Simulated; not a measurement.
The system is SnPt3.

```
Pt Sn
1.0
     4.00000    0.00000    0.00000
     0.00000    4.00000    0.00000
     0.00000    0.00000    4.00000
Pt Sn
3 1
Direct
  0.50000 0.50000 0.00000
  0.50000 0.00000 0.50000
  0.00000 0.50000 0.50000
  0.00000 0.00000 0.00000
```

Base run:

```yaml
Program: an electronic-structure code
Functional: LDA
Potentials_or_basis: all-electron LAPW, scalar-relativistic
Cutoff: 239 eV (chosen from the basis error)
Basis_error_allowed: 0.002 eV/atom
k_mesh: 7 × 7 × 7
Occupations: fermi-dirac, width 0.05 eV
Spin: no spin polarisation
```

Its results: pressure -3.6 GPa.

Task: The run is repeated on the same cell with these changes: functional from LDA to r2SCAN. What comes out?

Result: Pressure 4.4 GPa.

Of two timed runs behind this, the shorter needed 33 s of wall time and the longer 34 s, on 2 threads of Intel Xeon Platinum 8259CL (Skylake/Cascade Lake). Shared hosts; development build.
